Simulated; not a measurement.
**TaRu: the effect of functional**

The system is TaRu.

```xyz
2
Lattice="1.6866 -2.3875 0.0000 1.6866 2.3875 0.0000 0.0000 0.0000 4.2441" Properties=species:S:1:pos:R:3 pbc="T T T"
Ta    1.6866    0.0000    2.1220
Ru    0.0000    0.0000    0.0000
```

The cell comes from a database or a generator and needn't be the stable form of this composition.

The cell isn't the ideal one: volume scaled by 1.06.

Alike in all runs:

```yaml
Program: an electronic-structure code
Task: single point
Potentials_or_basis: built-in PAW
k_mesh: 10 × 10 × 7
Occupations: fermi-dirac, width 0.05 eV
Spin: no spin polarisation
```

```csv
functional,cutoff,pressure (GPa)
LDA,420 eV (not typed: the program's choice for these potentials),-24.9
PBEsol,420 eV (not typed: the program's choice for these potentials),?
r2SCAN,500 eV (not typed: the program's choice for these potentials),-17.2
```

Q: What does the run with functional PBEsol give?

A: Pressure -20.2 GPa.

Caveats: the PAW data sets come from PBE, with cores solved anew for the run's functional, which leaves a small shift of forces and pressure.

Runs at the PBE level aren't shown here.

Wall time of the runs with 2 atoms in the input: LDA single point, 11 s; PBEsol single point, 14 s; r2SCAN single point, 21 s. They ran on 2 threads of Intel Xeon at 2.5 GHz (Skylake/Cascade Lake). The times give a sense of scale, and aren't a controlled comparison. The hosts were shared with other jobs. The program was a development build.
